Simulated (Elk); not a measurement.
## MnRh: single point with PBE

The system is MnRh.

```
Rh Mn
1.0
     3.04400    0.00000    0.00000
     0.00000    3.04400    0.00000
     0.00000    0.00000    3.04400
Rh Mn
1 1
Direct
  0.50000 0.50000 0.50000
  0.00000 0.00000 0.00000
```

```
Program                    : Elk 11.2.3 (patched build)
Task                       : single point
Functional                 : PBE
Potentials or basis        : APW+lo converged
rgkmax                     : 10
k mesh                     : 9 × 9 × 9
Occupations                : fermi-dirac, width 0.05 eV
Spin                       : collinear spin, ferromagnetic start
Seed fields in the spheres : [0.6, 4.0] a.u.
```

* Band gap on the k mesh: none (metal or under the smearing width)
* Net moment: 4.09 μB per cell
* Site moments: Rh +0.51; Mn +3.46 μB
* Density of states at the Fermi level: 2.00 states/eV per cell

Levels at points of the mesh, in eV from the Fermi level:
Spin up:
| k point | band 14 | band 15 | band 16 | band 17 | band 18 | band 19 | band 20 | band 21 | band 22 | band 23 |
| --- | --- | --- | --- | --- | --- | --- | --- | --- | --- | --- |
| (0.00, 0.00, 0.00) | -2.63 | -1.11 | -1.11 | 0.28 | 0.28 | 0.28 | 8.55 | 8.55 | 8.55 | 15.67 |
Spin down:
```tsv
k point	band 10	band 11	band 12	band 13	band 14	band 15	band 16	band 17	band 18	band 19
(0.00, 0.00, 0.00)	-4.18	-4.18	-1.44	-1.44	-1.44	1.65	1.65	2.56	2.56	2.56
```

It took 2.6 min on 2 threads of Arm Neoverse V2 (shared host), peak memory 0.24 GiB.

Caveat: no other magnetic states were tried.
